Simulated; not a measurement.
## LuN under changes of volume

One of the cells (13.532 Å³/atom); the others are scaled copies at fixed shape and fractional positions:

```xyz
2
Lattice="0.0000 2.3830 2.3830 2.3830 0.0000 2.3830 2.3830 2.3830 0.0000" Properties=species:S:1:pos:R:3 pbc="T T T"
Lu    0.0000    0.0000    0.0000
N     2.3830    2.3830    2.3830
```

* Program: an electronic-structure code
* Functional: PBE
* Potentials or basis: built-in PAW
* Cutoff: 420 eV (not typed: the program's choice for these potentials)
* k mesh: 10 × 10 × 10
* Occupations: fermi-dirac, width 0.05 eV
* Spin: no spin polarisation

```csv
volume (Å³/atom),energy over the lowest point (meV/atom),pressure (GPa)
12.720,26.27,11.4
12.991,10.73,7.0
13.262,?,?
13.532,0.00,-0.4
13.803,3.48,-3.6
14.074,12.12,-6.5
14.344,25.39,-9.2
```

Task: What does the run at 13.262 Å³/atom give?

Result: Energy over the lowest point 2.21 meV/atom; pressure 3.1 GPa.

Worked out: A Birch-Murnaghan fit of order 3 (a polynomial in V^(-2/3)) to the other rows has its minimum at 13.50 Å³/atom with B0 = V·E''(V) = 170 GPa and B' = 4.1. It gives 2.20 meV/atom at 13.262 Å³/atom, against the run's 2.21, and -dE/dV = 3.1 GPa, against 3.1.

Energies are extrapolated to zero smearing.

Run times: 7 timed runs behind this (PBE single point; inputs of 2 atoms) took 0.77 to 1.2 s of wall time each (median 0.86 s), on 2 threads of Arm Neoverse V2. Launch command: `dft run input.yaml --threads 2 --pin off --max-ram 5120MiB --backend cpu --events-out ev --progress --plain --runs-dir out`. The hosts were shared with other jobs. The program was a development build.
